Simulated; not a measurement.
CsH:

```xyz
2
Lattice="3.8184 0.0000 0.0000 0.0000 3.8184 0.0000 0.0000 0.0000 3.8184" Properties=species:S:1:pos:R:3 pbc="T T T"
Cs    0.0000    0.0000    0.0000
H     1.9092    1.9092    1.9092
```

The cell comes from a database or a generator and needn't be the stable form of this composition.

| Quantity | Value |
| --- | --- |
| Program | unnamed code |
| Task | relaxation of cell and atoms |
| Functional | PBEsol |
| Potentials or basis | built-in PAW |
| Cutoff | 420 eV (not typed: the program's choice for these potentials) |
| k mesh | 7 × 7 × 7 |
| Occupations | fermi-dirac, width 0.05 eV |
| Spin | no spin polarisation |

At the start: volume 27.84 Å³/atom.

Problem. How do energy, volume and symmetry change on relaxing?

Solution. It ends after 5 steps and the volume is 25.84 Å³/atom (-7.2 %); space group Pm-3m (No. 221, to 0.05 Å).

The path:
| step | energy change (eV) | largest force (eV/Å) | volume (Å³) |
| --- | --- | --- | --- |
| 1 | 0.0000 | 0.0000 | 55.67 |
| 2 | -0.0090 | 0.0000 | 53.77 |
| 3 | -0.0129 | 0.0000 | 51.39 |
| 4 | -0.0129 | 0.0000 | 51.67 |
| 5 | -0.0124 | 0.0000 | 51.67 |

Final structure:
```xyz
2
Lattice="3.7246 0.0000 0.0000 0.0000 3.7246 0.0000 0.0000 0.0000 3.7246" Properties=species:S:1:pos:R:3 pbc="T T T"
Cs    0.0000    0.0000    0.0000
H     1.8623    1.8623    1.8623
```

Caveat: the plane-wave basis is chosen anew once the cell has moved, so the energies of steps on either side of that aren't comparable; the PAW data sets come from PBE, with cores solved anew for the run's functional, which leaves a small shift of forces and pressure.

Cost: the PBEsol cell relaxation behind this (2 atoms in its input) needed 3.1 s of wall time on 2 threads of Intel Xeon Platinum 8259CL (Skylake/Cascade Lake), with a peak memory of 0.37 GiB. Command: `dft run input.yaml --threads 2 --pin off --max-ram 5632MiB --backend cpu --events-out ev --progress --plain --runs-dir out`. The host was shared with other jobs. The program was a development build.
